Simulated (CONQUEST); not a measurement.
MgS: equation of state with PBE

Crystal: MgS.

```
S Mg
1.0
     4.03462    0.00000    0.00000
     0.00000    6.43229    0.00000
     0.00000    0.00000    6.98817
S Mg
4 4
Direct
  0.00000 0.87924 0.33333
  0.50000 0.87924 0.83333
  0.00000 0.37924 0.66667
  0.50000 0.37924 0.16667
  0.00000 0.99575 0.66667
  0.50000 0.99575 0.16667
  0.00000 0.49575 0.33333
  0.50000 0.49575 0.83333
```

The cell comes from a database or a generator and needn't be the stable form of this composition.

```json
{
 "Program": "CONQUEST 1.3",
 "Task": "equation of state",
 "Functional": "PBE",
 "Potentials or basis": "PseudoDojo NC PBE, DZP, grid of 40 × 60 × 72 points",
 "k mesh": "7 × 4 × 4",
 "Occupations": "fermi-dirac, width 0.05 eV",
 "Spin": "no spin polarisation"
}
```

The equilibrium volume is 23.95 Å³/atom (rough: see the caveat) and the bulk modulus at fixed shape and positions is 50 GPa (rough).

Energy against volume, from the lowest point:
```tsv
volume (Å³/atom)	energy (meV/atom)
21.309	55.35
21.763	36.57
22.216	22.10
22.670	11.62
23.123	4.65
23.576	0.86
24.030	0.00
```

All runs of the series together: 5.2 min on 1 thread of AMD EPYC 9R45 96-Core Processor (Zen 5), on a shared host.

Caveat: the minimum lies near or beyond the end of the volumes run; the DZP basis gives volumes some 2 % larger than converged bases do, and moduli off by several per cent; the cell was scaled at fixed shape and fractional positions, which overstates the stiffness of a crystal with free parameters, most of all of layers and chains; the basis of atomic orbitals isn't converged, which shifts pressures, moduli and gaps.
